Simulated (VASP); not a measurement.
# CaF2 (Fluorite) (Fm-3m) in VASP: notebook, part 2 of 2

VASP 6.6.1. The steps go on from the part before.

### 3 Single point, PBE

This run uses another cell than the first one, of 14.51 Å³/atom, 1.106 times its volume.

The input, INCAR:

```
  ALGO = Normal
  EDIFF = 1E-6
  ENCUT = 520
  GGA = PE
  ISIF = 2
  ISMEAR = 0
  LASPH = T
  LCHARG = F
  LREAL = F
  LWAVE = F
  NBANDS = 19
  NELM = 60
  PREC = Accurate
  SIGMA = 0.01
```

The input, KPOINTS:

```
k-points
0
Gamma
  8 8 8
```

The input, POSCAR:

```
CaF2
1.0
    0.0000000000      2.7917712869      2.7917712869
    2.7917712869      0.0000000000      2.7917712869
    2.7917712869      2.7917712869      0.0000000000
F Ca
2 1
Direct
    0.2500000000      0.2500000000      0.2500000000
    0.7500000000      0.7500000000      0.7500000000
    0.0000000000      0.0000000000      0.0000000000
```

Potentials or basis: VASP PAW PBE potentials, release 64 (F, Ca_sv).

On the command line:

```bash
> cat potpaw_PBE.64/F/POTCAR potpaw_PBE.64/Ca_sv/POTCAR > POTCAR
> mpirun -np 1 vasp_std > vasp.out
```

OUTCAR:

```text
EDIFF = 1E-6
   ENCUT = 520
   GGA = PE
   ISIF = 2
   ISMEAR = 0
   LASPH = T
   LREAL = F
   NELM = 60
   PREC = Accurate

 ion  position               nearest neighbor table
   1  0.250  0.250  0.250-   3 2.42   3 2.42   3 2.42   3 2.42
   2  0.750  0.750  0.750-   3 2.42   3 2.42   3 2.42   3 2.42
   3  0.000  0.000  0.000-   2 2.42   2 2.42   2 2.42   1 2.42   2 2.42   1 2.42   1 2.42   1 2.42

  LATTYP: Found a face centered cubic cell.
 ALAT       =     5.5835425738

  Lattice vectors:

 A1 = (   0.0000000000,   2.7917712869,   2.7917712869)
 A2 = (   2.7917712869,   0.0000000000,   2.7917712869)
 A3 = (   2.7917712869,   2.7917712869,   0.0000000000)

Analysis of symmetry for initial positions (statically):
=====================================================================
 Subroutine PRICEL returns:
 Original cell was already a primitive cell.

 Routine SETGRP: Setting up the symmetry group for a
 face centered cubic supercell.

[... 166 lines left out ...]
  free energy    TOTEN  =       -17.33049236 eV

  energy without entropy =      -17.33049236  energy(sigma->0) =      -17.33049236

 E-fermi :  -1.1770     XC(G=0):  -9.3086

 val. band max:       -1.3069728439   @ k =   0.5000   0.5000   0.0000
 cond. band min:       5.5897056038   @ k =   0.0000   0.0000   0.0000
 fundamental gap:      6.8966784477
 Fermi energy:        -1.1769855471

 k-point     1 :       0.0000    0.0000    0.0000
  band No.  band energies     occupation
      1     -37.6576      2.00000
      2     -21.0840      2.00000
      3     -20.4114      2.00000
      4     -18.5949      2.00000
      5     -18.5949      2.00000
      6     -18.5949      2.00000
[... 505 lines left out ...]
      6     -18.2275      2.00000
[... 11 lines left out ...]
     18      10.7452      0.00000
     19      12.1088      0.00000

 [... further k-points ...]

------------------------ aborting loop because EDIFF is reached ----------------------------------------

  FORCE on cell =-STRESS in cart. coord.  units (eV):
  Direction    XX          YY          ZZ          XY          YZ          ZX
  --------------------------------------------------------------------------------------
  -------------------------------------------------------------------------------------
  Total       -0.6974477     -0.6974477     -0.6974477      0.0000000     -0.0000000      0.0000000
  in kB      -25.6774974    -25.6774974    -25.6774974      0.0000000     -0.0000000      0.0000000
  external PRESSURE =     -25.6774974 kB  Pullay stress =       0.0000000 kB

 VOLUME and BASIS-vectors are now :
 -----------------------------------------------------------------------------
  energy-cutoff  :      520.00
  volume of cell :       43.52
      direct lattice vectors                 reciprocal lattice vectors
     0.000000000  2.791771287  2.791771287    -0.179097766  0.179097766  0.179097766
     2.791771287  0.000000000  2.791771287     0.179097766 -0.179097766  0.179097766
     2.791771287  2.791771287  0.000000000     0.179097766  0.179097766 -0.179097766

 POSITION                                       TOTAL-FORCE (eV/Angst)
 -----------------------------------------------------------------------------------
      1.39589      1.39589      1.39589         0.000000      0.000000      0.000000
      4.18766      4.18766      4.18766        -0.000000     -0.000000     -0.000000
      0.00000      0.00000      0.00000         0.000000      0.000000      0.000000
 -----------------------------------------------------------------------------------
    total drift:                                0.000000     -0.000000      0.000000

  FREE ENERGIE OF THE ION-ELECTRON SYSTEM (eV)
  ---------------------------------------------------
  free  energy   TOTEN  =       -17.3304923626 eV

  energy  without entropy=      -17.3304923626  energy(sigma->0) =      -17.33049236
```

OSZICAR:

```text
N       E                     dE             d eps       ncg     rms          rms(c)
DAV:   1     0.213170700818E+03    0.21317E+03   -0.13407E+04  1102   0.127E+03
DAV:   2    -0.796170922570E+01   -0.22113E+03   -0.21521E+03  1335   0.341E+02
DAV:   3    -0.183186655566E+02   -0.10357E+02   -0.10319E+02  1263   0.791E+01
DAV:   4    -0.186513618465E+02   -0.33270E+00   -0.33199E+00  1750   0.107E+01
DAV:   5    -0.186544430629E+02   -0.30812E-02   -0.30811E-02  1223   0.108E+00    0.806E+00
DAV:   6    -0.173071527378E+02    0.13473E+01   -0.58024E+00  1183   0.160E+01    0.309E+00
DAV:   7    -0.173067140580E+02    0.43868E-03   -0.11957E-01  1301   0.338E+00    0.175E+00
DAV:   8    -0.173269080280E+02   -0.20194E-01   -0.42546E-02  1194   0.222E+00    0.223E-01
DAV:   9    -0.173295551603E+02   -0.26471E-02   -0.79215E-03  1343   0.630E-01    0.136E-01
DAV:  10    -0.173304802201E+02   -0.92506E-03   -0.20440E-03  1175   0.369E-01    0.245E-02
DAV:  11    -0.173304883343E+02   -0.81141E-05   -0.10606E-04  1301   0.892E-02    0.117E-02
DAV:  12    -0.173304924122E+02   -0.40779E-05   -0.17368E-05  1348   0.413E-02    0.358E-03
DAV:  13    -0.173304923626E+02    0.49613E-07   -0.33045E-06  1289   0.157E-02
   1 F= -.17330492E+02 E0= -.17330492E+02  d E =-.137357E-77
```

It took 37 s on 1 thread of AMD EPYC 7R43 (Zen 3), shared host; peak memory 0.13 GiB.

Results:

* Free energy: -17.3305 eV
* Pressure: -2.6 GPa
* Band gap on the k mesh: 6.90 eV, indirect (least direct gap 7.14 eV)
